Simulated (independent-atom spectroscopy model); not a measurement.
Model calculation of the refractive index n = 1 − δ + i β from Henke atomic scattering factors, independent atoms; the tables cover 30 eV to 30 keV.

The intended calculation: NaSr₃IrO₆, density 5.98 g/cm³, photon energy 1740 eV.

Question: The run returned δ = 2.709e-01 and β = 4.009e-02. What was wrong with the input?

Answer: The density was typed in kg/m³, 1000 times too large, and δ and β scale with it. The sound input gives δ = 2.709e-04 and β = 4.009e-05. The typed input was:

```yaml
formula: NaSr3IrO6
density: 5980   # g/cm3
photon_energy: 1740   # eV
```
